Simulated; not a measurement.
# YAu: strain energy, fitted

YAu, Pm-3m, a = 3.550 Å. The structure is a COD entry; whether it is the stable form wasn't checked. The program: PBEsol, PAW, 420 eV, Γ-centred 12×12×12 mesh on 2 atoms, Gaussian smearing 0.10 eV; no spin polarisation. Series: biaxial strain in the a-b plane, c and atoms relaxed; x is the strain in per cent. y is the free energy over the unstrained cell, V0 = 22.364 Å³/atom.

```
x (%) y (meV/atom)
 -3.0             ?
 -2.0          8.99
 -1.0          2.31
  0.0          0.00
  1.0          2.28
  2.0          8.72
  3.0         18.77
```

Problem. Fit y = c2 x² + c3 x³ to the other rows, turn c2 into a modulus, and predict the missing energy.

Solution. Least squares on the rows shown. y = 2.1967 x² − 0.033986 x³. In eV per unit strain² c2 is 21.97; M is the biaxial modulus (E = M V0 ε²): 21.97 × 160.2 / (22.364) = 157 GPa. At x = -3.0 the fit asked for gives 20.69 meV/atom. The run gave 18.64 meV/atom, so the fit is 2.05 meV/atom too high, 11 % of the span of the series, against an rms of 0.12 meV/atom on the fitted rows. The row lies outside the fitted range. With a term in x⁴ added, a fit to the same known rows predicts 19.63 meV/atom, which recovers part of the miss; the known rows don't hold the rest.

Spin–orbit coupling is left out, which can shift energies with elements as heavy as these.

Wall time of the runs with 2 atoms in the input, where recorded: PBEsol single point, 3.2 s; PBEsol cell relaxation (6 runs), 30 to 38 s each. They ran on one thread (processor not recorded). Each time covers all that its run computed. The program was a development build.
